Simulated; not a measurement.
Run this with the program through its Python package and show what comes out.

`robust_mgtlf3.py`:
```python
from dataclasses import dataclass
import warnings

import dft


@dataclass(frozen=True)
class Options:
    functional: str = "pbesol"
    vdw: str = "d3bj"
    cutoff_ev: int = 470
    kmesh: tuple[int, ...] = (5, 5, 5)


opts = Options()


def main() -> None:
    structure = (
        dft.Lattice.of([4.077, 0.0, 0.0], [0.0, 2.8833, 2.8815], [0.0, -2.8833, 2.8815])
        .atom("Mg", [0.0, 0.4992, 0.4992])
        .atom("Tl", [0.5, 0.9977, 0.9977])
        .atom("F", [0.5, 0.4974, 0.4974])
        .atom("F", [0.0, 0.9983, 0.4974])
        .atom("F", [0.0, 0.4974, 0.9983])
    )

    calculation = structure.calculation()
    calculation = calculation.functional(opts.functional, dispersion=opts.vdw)
    calculation = calculation.basis(opts.cutoff_ev, density_ratio=8)
    calculation = calculation.kpoints(*opts.kmesh)

    warnings.simplefilter("ignore")
    report = None
    try:
        outcome = calculation.occupations("fixed").scf(max_iterations=60).band_table().run()
        kinds = {n["data"]["kind"] for n in outcome.notices if n["data"].get("severity") != "audit"}
        print("fixed occupations: gap by band count", round(outcome.report["gap_by_band_count_ev"], 3), "eV, notices", sorted(kinds))
        if outcome.report["gap_by_band_count_ev"] > 0.1:
            report = outcome.report
    except dft.DftError as error:
        print(type(error).__name__, "under fixed occupations:", str(error)[:140])
    if report is None:
        report = calculation.occupations("fermi_dirac", width=0.1).run().report
        print("smeared: TS =", round(report["entropy_ts_ev"], 5), "eV")
    print(f"F = {report['free_energy_ev']:.5f} eV")


if __name__ == "__main__":
    main()
```

```console
$ python robust_mgtlf3.py
fixed occupations: gap by band count 4.443 eV, notices []
F = -15615.45933 eV
```

Caveats:
- These settings explore the input space; cutoff and mesh may be short of convergence.
- Along an axis with an odd division the mesh misses the point at one half; a gap read on a finite mesh is an upper bound on this functional's gap.
- Spin-orbit coupling, left out here, can change this gap by several tenths of an eV, and inverted bands can meet off the mesh.
- Within a few hundredths of an angstrom the cell has the higher group Pm-3m; the lower one is a small distortion.
- This cell is a computed structure, which may not be the phase found in nature.
- Levels are Kohn-Sham eigenvalues on this mesh, without spin-orbit coupling.
- The whole script took 6.2 s on 1 thread of Intel(R) Xeon(R) Platinum 8259CL CPU @ 2.50GHz (Skylake/Cascade Lake), with other jobs on the host, peak memory 0.47 GiB.
